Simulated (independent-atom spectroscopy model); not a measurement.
# Neutron scattering length density of CsBiF₆

Material: CsBiF₆, density 5.04 g/cm³ (from a cell in the Crystallography Open Database). Computed from tabulated neutron scattering lengths and cross sections; absorption goes as the wavelength, and magnetic scattering is left out.

Wavelength 6 Å.

* Scattering length density: 3.19 × 10⁻⁶ Å⁻²
* Critical q: 0.0127 Å⁻¹
* Absorption coefficient: 0.646 cm⁻¹
* Incoherent coefficient: 0.00149 cm⁻¹
* N × coherent cross section (no crystal structure): 0.246 cm⁻¹
* 1/e length, absorption and incoherent: 15.4 mm
* X-ray scattering length density at Cu Kα (rₑNΣf₁, Henke): 35.3 × 10⁻⁶ Å⁻²
